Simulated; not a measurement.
TiTe2:

```
Te Ti
1.0
     3.77700    0.00000    0.00000
    -1.88850    3.27098    0.00000
     0.00000    0.00000    6.49800
Te Ti
2 1
Cartesian
  0.0000 2.1807 4.7903
  1.8885 1.0903 1.7077
  0.0000 0.0000 0.0000
```

| Item | Value |
| --- | --- |
| Program | unnamed code |
| Task | relaxation of cell and atoms |
| Functional | PBE |
| Potentials or basis | built-in PAW |
| Cutoff | 420 eV (not typed: the program's choice for these potentials) |
| k mesh | 8 × 8 × 4 |
| Occupations | fermi-dirac, width 0.05 eV |
| Spin | no spin polarisation |
| Hubbard terms | Ti d U = 3 eV |

At the start: volume 26.76 Å³/atom.

Question: How do energy, volume and symmetry change on relaxing?

Answer: It ends after 12 steps and the volume is 32.03 Å³/atom (+19.7 %); space group P-3m1 (No. 164, to 0.05 Å).

Step by step:
```
step  energy change (eV)  largest force (eV/Å)  volume (Å³)
   1              0.0000                0.0642        80.28
   2             -0.0683                0.1972        91.91
   3             -0.0849                0.1824        91.21
   4             -0.0937                0.0511        91.05
   5             -0.0963                0.0156        92.08
   6             -0.0968                0.0124        92.96
   7             -0.0968                0.0002        93.34
   8             -0.1004                0.0005        93.34
   9             -0.1011                0.0012        94.41
  10             -0.1013                0.0056        95.67
  11             -0.1013                0.0051        96.09
  12             -0.1016                0.0052        96.09
```

Final structure:
```xyz
3
Lattice="3.8790 0.0000 0.0000 -1.9395 3.3593 0.0000 0.0000 0.0000 7.3738" Properties=species:S:1:pos:R:3 pbc="T T T"
Te    0.0000    2.2396    5.6739
Te    1.9395    1.1198    1.6999
Ti    0.0000    0.0000    0.0000
```

Caveat: the volume moved by over 15 %; the plane-wave basis is chosen anew once the cell has moved, so the energies of steps on either side of that aren't comparable; this functional lacks dispersion, which binds the layers, so the pressure and a relaxed spacing across them are unreliable, and here the layers came unbound; U without spin polarisation on a metal has little footing; the U is typed as a test and isn't derived for this compound.

Timing: the PBE+U cell relaxation behind this (3 atoms in its input) took 36 s (wall time) on 2 threads of Arm Neoverse V2, with a peak memory of 0.47 GiB. Launch command: `dft run input.yaml --threads 2 --pin off --max-ram 5632MiB --backend cpu --events-out ev --progress --plain --runs-dir out`. The host was shared, and the program was a development build.
